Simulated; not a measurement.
Molecular dynamics on a 1×1×2 supercell (12 atoms) of OsSb2 (Pnnm), relaxed with r2SCAN. Forces come from r2SCAN in a PAW code: a Langevin thermostat at fixed volume, 450 K, steps of 2 fs. Spin polarisation is off, nuclei are classical, and the run is far too short for thermal averages.

```yaml
crystal:
  lattice:
    - [5.967149995, 0.0, 0.0]
    - [0.0, 6.7228446818, 0.0]
    - [0.0, 0.0, 6.4846529073]
  atoms:
    - { symbol: Sb, position: [0.3180898544, 0.8588810424, 0.25] }
    - { symbol: Sb, position: [0.6819101456, 0.1411189576, 0.25] }
    - { symbol: Sb, position: [0.1819101456, 0.3588810424, 0.0] }
    - { symbol: Sb, position: [0.8180898544, 0.6411189576, 0.0] }
    - { symbol: Os, position: [0.5, 0.5, 0.25] }
    - { symbol: Os, position: [0.0, 0.0, 0.0] }
    - { symbol: Sb, position: [0.3180898544, 0.8588810424, 0.75] }
    - { symbol: Sb, position: [0.6819101456, 0.1411189576, 0.75] }
    - { symbol: Sb, position: [0.1819101456, 0.3588810424, 0.5] }
    - { symbol: Sb, position: [0.8180898544, 0.6411189576, 0.5] }
    - { symbol: Os, position: [0.5, 0.5, 0.75] }
    - { symbol: Os, position: [0.0, 0.0, 0.5] }
kpoints:
  mp_grid: { grid: [2, 2, 2] }
hamiltonian:
  xc: r2scan
scf:
  occupations: { method: fermi_dirac, width: 0.039 }
md:
  ensemble: nvt_langevin
  temperature: 450
  timestep: 2.0
  n_steps: 40
  initial_velocities: maxwell_boltzmann
  seed: 2138
```

Command: `dft run input.yaml --threads 4 --pin off --max-ram 4608MiB --backend cpu --events-out ev --progress --plain --runs-dir out`. It ended after 7.6 min on 4 threads of Arm Neoverse N1 (shared host), load about 0.9 per core; peak host memory 1.6 GiB.

```
step  t (fs)  T (K)  free energy F from step 0 (meV/atom)  kinetic energy (meV/atom)  largest force (eV/Å)
   0       0    412                                   0.0                       53.3                  0.06
   1       2    424                                   0.3                       54.8                  0.16
   2       4    431                                   1.0                       55.7                  0.27
   3       6    412                                   2.1                       53.2                  0.39
   4       8    407                                   3.6                       52.7                  0.52
   5      10    397                                   5.5                       51.3                  0.65
   6      12    347                                   7.6                       44.9                  0.78
   7      14    309                                   9.8                       39.9                  0.90
   8      16    324                                  12.3                       41.9                  1.00
   9      18    302                                  14.9                       39.1                  1.09
  10      20    299                                  17.5                       38.6                  1.18
  11      22    249                                  20.1                       32.2                  1.26
  12      24    249                                  22.5                       32.2                  1.31
  13      26    238                                  24.9                       30.8                  1.36
  14      28    242                                  27.3                       31.3                  1.42
  15      30    250                                  29.8                       32.3                  1.48
  16      32    279                                  32.3                       36.1                  1.54
  17      34    306                                  34.8                       39.5                  1.59
  18      36    312                                  37.1                       40.3                  1.62
  19      38    293                                  39.1                       37.9                  1.63
  20      40    305                                  41.0                       39.4                  1.65
  21      42    323                                  42.8                       41.8                  1.68
  22      44    273                                  44.7                       35.3                  1.74
  23      46    243                                  46.4                       31.4                  1.78
  24      48    259                                  47.7                       33.5                  1.81
  25      50    246                                  48.7                       31.8                  1.87
  26      52    233                                  49.8                       30.2                  1.93
  27      54    245                                  50.9                       31.6                  1.98
  28      56    252                                  51.8                       32.6                  2.02
  29      58    265                                  52.3                       34.3                  2.06
  30      60    306                                  52.7                       39.5                  2.08
  31      62    267                                  53.2                       34.5                  2.10
  32      64    285                                  53.6                       36.9                  2.13
  33      66    277                                  53.9                       35.7                  2.15
  34      68    297                                  54.1                       38.4                  2.14
  35      70    299                                  54.1                       38.7                  2.12
```

The temperature starts at 412 K, is lowest at step 26 (233 K, 52 fs) and ends at 299 K. The thermostat hasn't had time to restore it. The atoms start on their lattice sites with kinetic energy alone, so much of it first passes into potential energy. By the last step the atoms have moved 0.10 Å in the root mean square, the drift of the whole cell taken out, 0.15 Å at most. The job's limit cut the run after 35 of 40 steps.

Positions (Å) and forces (eV/Å) at step 35:
```
Sb   1.881   5.807   1.546    -0.632  -0.757   0.003
Sb   4.048   0.854   1.703    -0.027   1.109  -0.506
Sb   1.081   2.369   0.038    -0.141   0.230  -0.559
Sb   4.886   4.318   0.050    -0.248  -0.677  -0.537
Os   2.991   3.370   1.640    -0.715  -0.542  -0.033
Os  -0.078  -0.081  -0.114     0.847   1.251   1.488
Sb   1.847   5.754   4.719     0.243  -0.123   1.131
Sb   3.931   0.963   4.957     0.795  -0.026  -0.516
Sb   1.047   2.373   3.208     0.612   0.079   0.634
Sb   4.888   4.216   3.233    -0.228   0.846   0.458
Os   2.994   3.445   4.927    -0.649  -1.536  -0.750
Os  -0.069  -0.042   3.285     0.143   0.147  -0.813
```
